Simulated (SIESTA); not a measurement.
Crystal: TiS2.

```
CELL_PARAMETERS angstrom
3.41200 0.00000 0.00000
-1.70600 2.95488 0.00000
0.00000 0.00000 5.69500
ATOMIC_POSITIONS crystal
Ti 0.00000 0.00000 0.00000
S 0.66667 0.33333 0.75000
S 0.33333 0.66667 0.25000
```

```yaml
Program: SIESTA 5.4.2
Task: single point
Functional: PBE
Potentials_or_basis: PseudoDojo 0.4 standard (PBE files)
Basis: DZP (energy shift 0.002 Ry)
Grid_cutoff: 800 Ry
Energy_shift: 0.002 Ry
k_mesh: 9 × 9 × 5
Occupations: fermi-dirac, width 0.05 eV
Spin: no spin polarisation
```

On this cell: pressure 1.2 GPa; largest force 0.125 eV/Å; band gap on the k mesh none (metal or under the smearing width).

The same run follows on a disturbed copy (atoms moved at random, drawn with an rms of 0.05 Å):

```xyz
3
Lattice="3.4120 0.0000 0.0000 -1.7060 2.9549 0.0000 0.0000 0.0000 5.6950" Properties=species:S:1:pos:R:3 pbc="T T T"
Ti    0.0654   -0.0081   -0.0013
S     1.7165    0.9829    4.2682
S     0.0343    1.9488    1.4553
```

**Question.** What does the disturbed cell give?

**Answer.** The energy (extrapolated to zero smearing) moves by +1.4 meV/atom; pressure 0.3 GPa; largest force 0.225 eV/Å; band gap on the k mesh none (metal or under the smearing width).

Forces on the atoms (eV/Å):
```
Ti  -0.071 -0.009  0.214
S    0.118 -0.047 -0.015
S   -0.047  0.057 -0.199
```

Stress tensor (GPa, compression positive):
```
-0.10  0.20 -0.62
 0.20  0.09  0.38
-0.62  0.38  0.90
```

Caveats: semicore shells carry a single zeta, which can move pressures by several GPa and volumes by a few percent; the basis of atomic orbitals isn't converged, which shifts pressures, moduli and gaps.

Cost: two timed runs behind this (PBE single point; inputs of 3 atoms) took 56 s of wall time each, on one thread of Arm Neoverse V2. Launch command of the longer: `siesta TiS2.fdf > TiS2.out 2>&1`. The hosts were shared with other jobs, which can slow a run.
